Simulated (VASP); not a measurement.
CaMn2P2:

```
Mn Ca P
1.0
     3.79455    0.00000    0.00000
    -1.89728    3.28618    0.00000
     0.00000    0.00000    6.78174
Mn Ca P
2 1 2
Direct
  0.66667 0.33333 0.38335
  0.33333 0.66667 0.61665
  0.00000 0.00000 0.00000
  0.33333 0.66667 0.28199
  0.66667 0.33333 0.71801
```

The cell is a database's computed one.

Base run:

```yaml
Program: VASP 6.6.1
Functional: PBEsol
Potentials_or_basis: VASP PAW PBE potentials, release 64 (Mn_pv, Ca_sv, P)
Cutoff: 520 eV
k_mesh: 6 × 6 × 3
Occupations: fermi-dirac, width 0.05 eV
Spin: no spin polarisation
```

Its results: band gap on the k mesh none (metal or under the smearing width); pressure -9.3 GPa; largest force 1.185 eV/Å.

Q: The run is repeated on the same cell with these changes: spin from no spin polarisation to collinear spin, ferromagnetic start. What comes out?

A: Band gap on the k mesh none (metal or under the smearing width); pressure -4.9 GPa; net moment 3.75 μB per cell; site moments Mn +1.92; Ca -0.01; P -0.09 μB; largest force 0.315 eV/Å.

Caveats: the PAW data sets were made with another functional, which shifts forces and pressure a little.

Of two timed runs behind this (PBEsol single point; inputs of 5 atoms), the shorter took 35 s of wall time and the longer 82 s, on one MPI rank of AMD EPYC 7R13 (Zen 3). Launch command: `mpirun -np 1 vasp_std > vasp.out`. The hosts were shared with other jobs, which can slow a run.
